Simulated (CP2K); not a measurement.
HfS2:

```xyz
3
Lattice="3.6397 0.0000 0.0000 -1.8198 3.1520 0.0000 0.0000 0.0000 6.0556" Properties=species:S:1:pos:R:3 pbc="T T T"
Hf    0.0000    0.0000    0.0000
S     0.0000    2.1014    1.4294
S     1.8198    1.0507    4.6262
```

The cell is a database's computed one.

Base run:

| Property | Result |
| --- | --- |
| Program | CP2K 2026.2 |
| Functional | PBE |
| Potentials or basis | GTH_POTENTIALS Hf GTH-PBE-q12, S GTH-PBE-q6; TZVP-MOLOPT-SR-GTH, TZVP-MOLOPT-GTH basis |
| Density cutoff | 6803 eV |
| k mesh | 8 × 8 × 5 |
| Occupations | fermi-dirac, width 0.05 eV |
| Spin | no spin polarisation |

Its results: band gap on the k mesh 1.26 eV, indirect (least direct gap 1.97 eV); pressure 0.6 GPa; largest force 0.061 eV/Å.

Question: The run is repeated on the same cell with these changes: potentials or basis from GTH_POTENTIALS Hf GTH-PBE-q12, S GTH-PBE-q6; TZVP-MOLOPT-SR-GTH, TZVP-MOLOPT-GTH basis to GTH_POTENTIALS Hf GTH-PBE-q12, S GTH-PBE-q6; DZVP-MOLOPT-SR-GTH basis; basis sets from Hf TZVP-MOLOPT-SR-GTH-q12, S TZVP-MOLOPT-GTH-q6 to Hf DZVP-MOLOPT-SR-GTH-q12, S DZVP-MOLOPT-SR-GTH-q6. What comes out?

Answer: Band gap on the k mesh 1.31 eV, indirect (least direct gap 2.02 eV); pressure -0.2 GPa; largest force 0.061 eV/Å.

Caveats: spin-orbit coupling is left out, which moves the levels of the heavy elements; this functional lacks dispersion, which binds the layers, so the pressure and a relaxed spacing across them are unreliable; the basis of atomic orbitals isn't converged, which shifts pressures, moduli and gaps.

Of two timed runs behind this (PBE band structure; inputs of 3 atoms), the shorter took 25 s of wall time and the longer 38 s, on one thread of Intel Xeon Platinum 8488C (Sapphire Rapids). Launch command: `OMP_NUM_THREADS=1 cp2k.psmp -i hfs2_bands.inp -o hfs2_bands.out`. The hosts were shared with other jobs.
